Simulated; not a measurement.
## SnPt: the effect of functional

Crystal: SnPt.

```
CELL_PARAMETERS angstrom
4.01767 0.00000 0.00000
-2.00884 3.47941 0.00000
0.00000 0.00000 5.32944
ATOMIC_POSITIONS crystal
Pt 0.00000 0.00000 0.50000
Pt 0.00000 0.00000 0.00000
Sn 0.66667 0.33333 0.75000
Sn 0.33333 0.66667 0.25000
```

The cell isn't the ideal one: volume scaled by 0.94.

Alike in all runs:

| Quantity | Value |
| --- | --- |
| Program | unnamed code |
| Task | single point |
| Potentials or basis | all-electron LAPW, scalar-relativistic |
| Basis error allowed | 0.002 eV/atom |
| k mesh | 8 × 8 × 5 |
| Occupations | fermi-dirac, width 0.05 eV |
| Spin | no spin polarisation |

```tsv
functional	cutoff	pressure (GPa)
LDA	275 eV (chosen from the basis error)	9.2
PBEsol	275 eV (chosen from the basis error)	?
r2SCAN	276 eV (chosen from the basis error)	15.7
```

**Question.** What does the run with functional PBEsol give?

**Answer.** Pressure 13.0 GPa.

Wall times with 4 atoms in the input: r2SCAN single point, 14 s; PBEsol single point, 14 s; LDA single point, 15 s. They ran on 2 threads of Intel Xeon 6975P-C (Granite Rapids). This isn't a like-for-like benchmark. The hosts were shared with other jobs. The program was a development build.
